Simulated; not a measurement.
Level of theory: DFT PBE, scalar-relativistic, plane waves, PAW. Settings: cutoff 420 eV, Γ-centred meshes spaced at most about 0.3 Å⁻¹, and about 0.25 Å⁻¹ or finer for metals (2π included), Gaussian smearing. Spin is collinear.

Each guess is relaxed in cell and atoms at zero pressure, on a coarse mesh first where it starts far from rest and then on a converged one. The steps can't lower the symmetry of the start, but it can rise. Energies are static (0 K, no zero-point motion).

Two unrelaxed guesses for AlFe:

A. (collinear spin from parallel moments)

Space group Fm-3m (No. 225). a = 4.436 Å, b = 4.436 Å, c = 4.436 Å, α = 90.00°, β = 90.00°, γ = 90.00°
```json
{"atom": "Al", "site": "4b", "symmetry": "m-3m", "x": "0.5000", "y": "0.0000", "z": "0.0000"}
{"atom": "Fe", "site": "4a", "symmetry": "m-3m", "x": "0.0000", "y": "0.0000", "z": "0.0000"}
```

B. (collinear spin from parallel moments)

Space group I4_1/amd:1 (No. 141). a = 4.580 Å, b = 4.580 Å, c = 5.258 Å, α = 90.00°, β = 90.00°, γ = 90.00°
```json
{"atom": "Al", "site": "4b", "symmetry": "-4m2", "x": "0.0000", "y": "0.0000", "z": "0.5000"}
{"atom": "Fe", "site": "4a", "symmetry": "-4m2", "x": "0.0000", "y": "0.0000", "z": "0.0000"}
```

Problem. Where do they end, and which end is lower?

Solution. B ends lower, by 0.59 eV/atom. A: Fm-3m at 10.9 Å³/atom → Fm-3m (rock salt type) at 14.8 Å³/atom; B: I4_1/amd at 13.8 Å³/atom → I4_1/amd at 12.6 Å³/atom. Counting all near atoms (those within 1.25 times the shortest distance at each site; a plus sign parts nearer from farther groups), the end of A has Al 6, Fe 6 and the end of B has Al 8+6, Fe 8+6. End of A. Conventional cell: a = 4.912 Å. Around Al lie 6 Fe at 2.46 Å; Fe is surrounded by 6 Al at 2.46 Å. End of B. Conventional cell: a = 4.166 Å, c = 5.822 Å. Around Al lie 4 Al at 2.54 Å, 4 Fe at 2.54 Å and 6 Fe at 2.91–2.95 Å; Fe is surrounded by 4 Al at 2.54 Å, 4 Fe at 2.54 Å and 6 Al at 2.91–2.95 Å.

Ends held by symmetry can be saddle points. Neither end is the lowest form computed: that has the caesium chloride type, space group Pm-3m (No. 221), is reached from a cell as deposited in COD and lies 124 meV/atom below the better end. Another magnetic order may lie lower. Some types were kept out of the candidates beforehand, so the set may lack a known form.
